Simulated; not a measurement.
# Rb2LiGaF6: what each run costs

Cell: 20 atoms, space group R-3m, a = 10.274 Å, b = 10.274 Å, c = 10.274 Å, α = 33.76°, β = 33.76°, γ = 33.76°.

All runs are DFT with the program on 1 thread of Arm Neoverse V1 (aarch64; 8 cores open to the job, memory cap 2.5 GiB, no GPU), a shared host.

Problem. Rank the runs by wall time, shortest first.
A. single point, PBE, 300 eV, 5×5×5 k-points, smearing 0.02 eV
B. single point, PBE, 420 eV, 5×5×5 k-points, smearing 0.02 eV
C. single point, r2SCAN, 500 eV, 5×5×5 k-points, smearing 0.02 eV

Solution. A (35 s, 0.63 GiB), B (53 s, 0.78 GiB), C (1.8 min, 1.4 GiB).
